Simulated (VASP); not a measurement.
# TaN (P6_3mc) in VASP: single point with LDA+U

Aim: the single point of TaN with LDA+U.

Everything below comes from runs of VASP 6.6.1. Logs are shortened: lines on timing, memory, paths and dates and some standing lists are left out, and cuts for length are marked.

## (1) Starting point

Symmetry: P6_3mc, No. 186, hexagonal system. Conventional cell: a = 3.050 Å, b = 3.050 Å, c = 4.940 Å, α = 90.00°, β = 90.00°, γ = 120.00°. Ta (site symmetry 3m) is surrounded by 4 N at 1.85 to 1.90 Å. N (site symmetry 3m) is surrounded by 4 Ta at 1.85 to 1.90 Å.

## (2) Single point, LDA+U

INCAR reads:

```
SYSTEM = TaN
PREC = Accurate ; ENCUT = 520
EDIFF = 1E-6 ; ISMEAR = 0
SIGMA = 0.05 ; LREAL = .False.
LASPH = .True. ; NELM = 150
ALGO = Fast ; ISIF = 2
LWAVE = .False. ; LCHARG = .False.
LMAXMIX = 4 ; LDAU = .True.
LDAUTYPE = 1 ; LDAUL = 2 -1
LDAUU = 6 0 ; LDAUJ = 0.5 0
LDAUPRINT = 1 ; NBANDS = 42
```

KPOINTS reads:

```
Automatic mesh
0
Gamma
  7 7 2
  0 0 0
```

POSCAR reads:

```
TaN
1.0
    3.0500020400      0.0000000000      0.0000000000
   -1.5250010200      2.6413792500      0.0000000000
    0.0000000000      0.0000000000      9.8800030600
Ta N
4 4
Direct
    0.3333333333      0.6666666667      0.0000000000
    0.6666666667      0.3333333333      0.2500000000
    0.3333333333      0.6666666667      0.5000000000
    0.6666666667      0.3333333333      0.7500000000
    0.3333333333      0.6666666667      0.1925000000
    0.6666666667      0.3333333333      0.4425000000
    0.3333333333      0.6666666667      0.6925000000
    0.6666666667      0.3333333333      0.9425000000
```

Potentials or basis: VASP PAW LDA potentials, release 64 (Ta_pv, N).

Launch:

```
cat potpaw_LDA.64/Ta_pv/POTCAR potpaw_LDA.64/N/POTCAR > POTCAR
mpirun -np 1 vasp_std > vasp.out
```

OUTCAR:

```text
SYSTEM = TaN
   PREC = Accurate
   ENCUT = 520
   EDIFF = 1E-6
   ISMEAR = 0
   LREAL = .False.
   LASPH = .True.
   NELM = 150
   ISIF = 2

 ion  position               nearest neighbor table
   1  0.333  0.667  0.000-   8 1.85   8 1.85   8 1.85   5 1.90   4 3.03   2 3.03   4 3.03   2 3.03
                             2 3.03   4 3.03
   2  0.667  0.333  0.250-   5 1.85   5 1.85   5 1.85   6 1.90   1 3.03   3 3.03   3 3.03   1 3.03
                             3 3.03   1 3.03
   3  0.333  0.667  0.500-   6 1.85   6 1.85   6 1.85   7 1.90   4 3.03   2 3.03   4 3.03   2 3.03
                             2 3.03   4 3.03
   4  0.667  0.333  0.750-   7 1.85   7 1.85   7 1.85   8 1.90   1 3.03   3 3.03   3 3.03   1 3.03
                             3 3.03   1 3.03
   5  0.333  0.667  0.193-   2 1.85   2 1.85   2 1.85   1 1.90
   6  0.667  0.333  0.443-   3 1.85   3 1.85   3 1.85   2 1.90
   7  0.333  0.667  0.693-   4 1.85   4 1.85   4 1.85   3 1.90
   8  0.667  0.333  0.943-   1 1.85   1 1.85   1 1.85   4 1.90
[... 7 lines left out ...]
 A1 = (   3.0500020400,   0.0000000000,   0.0000000000)
 A2 = (  -1.5250010200,   2.6413792500,   0.0000000000)
 A3 = (   0.0000000000,   0.0000000000,   9.8800030600)

Analysis of symmetry for initial positions (statically):
=====================================================================
 Subroutine PRICEL returns following result:

  LATTYP: Found a hexagonal cell.
 ALAT       =     3.0500020400
 C/A-ratio  =     1.6196715495

  Lattice vectors:

 A1 = (   3.0500020400,   0.0000000000,   0.0000000000)
 A2 = (  -1.5250010200,   2.6413792500,   0.0000000000)
 A3 = (   0.0000000000,   0.0000000000,   4.9400015300)

   2 primitive cells build up your supercell.

 Routine SETGRP: Setting up the symmetry group for a
 hexagonal supercell.

 Subroutine GETGRP returns: Found 12 space group operations
 (whereof  6 operations were pure point group operations)
 out of a pool of 24 trial point group operations.

The static configuration has the point symmetry C_3v.
 The point group associated with its full space group is C_6v.
[... 161 lines left out ...]
 NGX is ok and might be reduce to    24
   NGX = 11   NGY = 11   NGZ = 37

atom =   1  type =  1  l = 2

 onsite density matrix

spin component  1
[... 116 lines left out ...]
  o =  0.2061  v =  0.5587  0.0000 -0.0000  0.8293  0.0000  0.0000  0.0000  0.0000  0.0000  0.0000      0.0000  0.0000  0.0000  0.0000  0.0000  0.0000  0.0000  0.0000  0.0000  0.0000
  o =  0.2061  v =  0.0000  0.0000  0.0000  0.0000  0.0000  0.5587  0.0000 -0.0000  0.8293  0.0000      0.0000  0.0000  0.0000  0.0000  0.0000  0.0000  0.0000  0.0000  0.0000  0.0000
  o =  0.2061  v =  0.0000 -0.8293  0.0000  0.0000 -0.5587  0.0000  0.0000  0.0000  0.0000  0.0000      0.0000  0.0000  0.0000  0.0000  0.0000  0.0000  0.0000  0.0000  0.0000  0.0000
  o =  0.2061  v =  0.0000  0.0000  0.0000  0.0000  0.0000  0.0000 -0.8293  0.0000  0.0000 -0.5587      0.0000  0.0000  0.0000  0.0000  0.0000  0.0000  0.0000  0.0000  0.0000  0.0000
  o =  0.3354  v =  0.0000 -0.0000 -1.0000 -0.0000  0.0000  0.0000  0.0000  0.0000  0.0000  0.0000      0.0000  0.0000  0.0000  0.0000  0.0000  0.0000  0.0000  0.0000  0.0000  0.0000
  o =  0.3354  v =  0.0000  0.0000  0.0000  0.0000  0.0000  0.0000 -0.0000 -1.0000 -0.0000  0.0000      0.0000  0.0000  0.0000  0.0000  0.0000  0.0000  0.0000  0.0000  0.0000  0.0000
  o =  0.3555  v =  0.8293 -0.0000  0.0000 -0.5587  0.0000  0.0000  0.0000  0.0000  0.0000  0.0000      0.0000  0.0000  0.0000  0.0000  0.0000  0.0000  0.0000  0.0000  0.0000  0.0000
  o =  0.3555  v =  0.0000  0.0000  0.0000  0.0000  0.0000  0.8293 -0.0000  0.0000 -0.5587  0.0000      0.0000  0.0000  0.0000  0.0000  0.0000  0.0000  0.0000  0.0000  0.0000  0.0000
  o =  0.3555  v =  0.0000  0.0000  0.0000  0.0000  0.0000 -0.0000 -0.5587  0.0000  0.0000  0.8293      0.0000  0.0000  0.0000  0.0000  0.0000  0.0000  0.0000  0.0000  0.0000  0.0000
  o =  0.3555  v = -0.0000 -0.5587  0.0000  0.0000  0.8293  0.0000  0.0000  0.0000  0.0000  0.0000      0.0000  0.0000  0.0000  0.0000  0.0000  0.0000  0.0000  0.0000  0.0000  0.0000

 number of electron      64.0000000 magnetization

 Free energy of the ion-electron system (eV)
  ---------------------------------------------------
  ext. energy  EPLUGINS =         0.00000000
  ---------------------------------------------------
  free energy    TOTEN  =       -63.28950038 eV

  energy without entropy =      -63.28591100  energy(sigma->0) =      -63.28770569

 E-fermi :  10.3018     XC(G=0): -13.7885

 val. band max:       10.1825554208   @ k =   0.1429   0.0000   0.5000
 cond. band min:      10.3100321086   @ k =   0.1429   0.1429   0.0000
 fundamental gap:      0.1274766877
 Fermi energy:        10.3018143386

 k-point     1 :       0.0000    0.0000    0.0000
  band No.  band energies     occupation
      1     -26.6180      2.00000
      2     -25.9939      2.00000
      3     -25.9939      2.00000
      4     -25.5196      2.00000
      5     -25.5196      2.00000
      6     -25.4254      2.00000
[... 709 lines left out ...]
     41      16.2671      0.00000
     42      16.3060      0.00000

------------------------ aborting loop because EDIFF is reached ----------------------------------------

  FORCE on cell =-STRESS in cart. coord.  units (eV):
  Direction    XX          YY          ZZ          XY          YZ          ZX
  --------------------------------------------------------------------------------------
  -------------------------------------------------------------------------------------
  Total       75.1791356     75.1791357     65.2796468     -0.0000000      0.0000000      0.0000000
  in kB     1513.2822553   1513.2822573   1314.0152557     -0.0000000      0.0000000      0.0000000
  external PRESSURE =    1446.8599228 kB  Pullay stress =       0.0000000 kB

 VOLUME and BASIS-vectors are now :
 -----------------------------------------------------------------------------
  energy-cutoff  :      520.00
  volume of cell :       79.60
      direct lattice vectors                 reciprocal lattice vectors
     3.050002040  0.000000000  0.000000000     0.327868633  0.189295043  0.000000000
    -1.525001020  2.641379250  0.000000000     0.000000000  0.378590087  0.000000000
     0.000000000  0.000000000  9.880003060     0.000000000  0.000000000  0.101214544

 POSITION                                       TOTAL-FORCE (eV/Angst)
 -----------------------------------------------------------------------------------
     -0.00000      1.76092      0.00000        -0.000000     -0.000000      2.413237
      1.52500      0.88046      2.47000         0.000000     -0.000000      2.413237
     -0.00000      1.76092      4.94000        -0.000000     -0.000000      2.413237
      1.52500      0.88046      7.41000         0.000000     -0.000000      2.413237
     -0.00000      1.76092      1.90190         0.000000      0.000000     -2.413237
      1.52500      0.88046      4.37190         0.000000      0.000000     -2.413237
     -0.00000      1.76092      6.84190         0.000000      0.000000     -2.413237
      1.52500      0.88046      9.31190        -0.000000      0.000000     -2.413237
 -----------------------------------------------------------------------------------
    total drift:                               -0.000000      0.000000      0.001002

  FREE ENERGIE OF THE ION-ELECTRON SYSTEM (eV)
  ---------------------------------------------------
  free  energy   TOTEN  =       -63.2895003804 eV

  energy  without entropy=      -63.2859109983  energy(sigma->0) =      -63.28770569
```

stdout:

```text
POSCAR found type information on POSCAR TaN
 POSCAR found :  2 types and       8 ions
 scaLAPACK will be used
 LDA part: xc-table for (Slater(with rela. corr.)+CA(PZ))
 , standard interpolation
 POSCAR, INCAR and KPOINTS ok, starting setup
 FFT: planning ... GRIDC
 FFT: planning ... GRID_SOFT
 FFT: planning ... GRID
 WAVECAR not read
 entering main loop
```

It took 34 s on 1 thread of Intel Xeon Platinum 8488C (Sapphire Rapids), shared host; peak memory 0.19 GiB.

Results:

```
Free energy            : -63.2895 eV
Pressure               : 144.7 GPa
Largest force          : 2.413 eV/Å
Band gap on the k mesh : none (metal or under the smearing width)
```

Forces in eV/Å, atoms in the order of the input:
```
Ta   0.000  0.000  2.413
Ta   0.000  0.000  2.413
Ta   0.000  0.000  2.413
Ta   0.000  0.000  2.413
N    0.000  0.000 -2.413
N    0.000  0.000 -2.413
N    0.000  0.000 -2.413
N    0.000  0.000 -2.413
```

Eigenvalues of the final occupation matrices:
| site | spin | trace | eigenvalues |
| --- | --- | --- | --- |
| site 1 d | 1 | 1.46 | 0.21 0.21 0.34 0.36 0.36 |
| site 1 d | 2 | 1.46 | 0.21 0.21 0.34 0.36 0.36 |
| site 2 d | 1 | 1.46 | 0.21 0.21 0.34 0.36 0.36 |
| site 2 d | 2 | 1.46 | 0.21 0.21 0.34 0.36 0.36 |
| site 3 d | 1 | 1.46 | 0.21 0.21 0.34 0.36 0.36 |
| site 3 d | 2 | 1.46 | 0.21 0.21 0.34 0.36 0.36 |
| site 4 d | 1 | 1.46 | 0.21 0.21 0.34 0.36 0.36 |
| site 4 d | 2 | 1.46 | 0.21 0.21 0.34 0.36 0.36 |

Caveat: the pressure on the cell as given is tens of GPa; U without spin polarisation on a metal has little footing; forces of over 1 eV/Å show positions far from the minimum, so gaps and moduli don't describe the material at rest.
